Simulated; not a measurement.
The system is ZnPt.

```xyz
2
Lattice="2.8640 0.0000 0.0000 0.0000 2.8640 0.0000 0.0000 0.0000 3.5100" Properties=species:S:1:pos:R:3 pbc="T T T"
Pt    0.0000    0.0000    0.0000
Zn    1.4320    1.4320    1.7550
```

- Program: an electronic-structure code
- Task: relaxation of cell and atoms
- Functional: LDA
- Potentials or basis: all-electron LAPW, scalar-relativistic
- Basis error allowed: 0.001 eV/atom
- k mesh: 9 × 9 × 8
- Occupations: fermi-dirac, width 0.05 eV
- Spin: no spin polarisation
- Hubbard terms: Pt d U = 3 eV

At the start: volume 14.40 Å³/atom.

**Question.** How do energy, volume and symmetry change on relaxing?

**Answer.** Over 6 steps the energy falls by 32.0 meV/atom and the volume is 13.56 Å³/atom (-5.8 %); space group P4/mmm (No. 123, to 0.05 Å).

Step by step:
| step | energy change (eV) | largest force (eV/Å) | volume (Å³) |
| --- | --- | --- | --- |
| 1 | 0.0000 | 0.0000 | 28.79 |
| 2 | -0.0409 | 0.0000 | 26.28 |
| 3 | -0.0633 | 0.0000 | 27.23 |
| 4 | -0.0640 | 0.0000 | 27.13 |
| 5 | -0.0640 | 0.0000 | 27.12 |
| 6 | -0.0640 | 0.0000 | 27.12 |

Final structure:
```
CELL_PARAMETERS angstrom
2.83231 0.00000 0.00000
0.00000 2.83231 0.00000
0.00000 0.00000 3.38027
ATOMIC_POSITIONS crystal
Pt 0.00000 0.00000 0.00000
Zn 0.50000 0.50000 0.50000
```

Caveat: U is the effective U less J, on atomic orbitals that reach past the spheres; U without spin polarisation on a metal has little footing; the U is typed as a test and isn't derived for this compound.

Run time: the LDA+U cell relaxation behind this (2 atoms in its input) took 2 min (wall time) on one thread of Arm Neoverse V2, with a peak memory of 0.51 GiB. Launch command: `dft run input.yaml --threads 1 --pin off --max-ram 3072MiB --backend cpu --events-out ev --progress --plain --runs-dir out`. The host was shared with other jobs. The program was a development build.
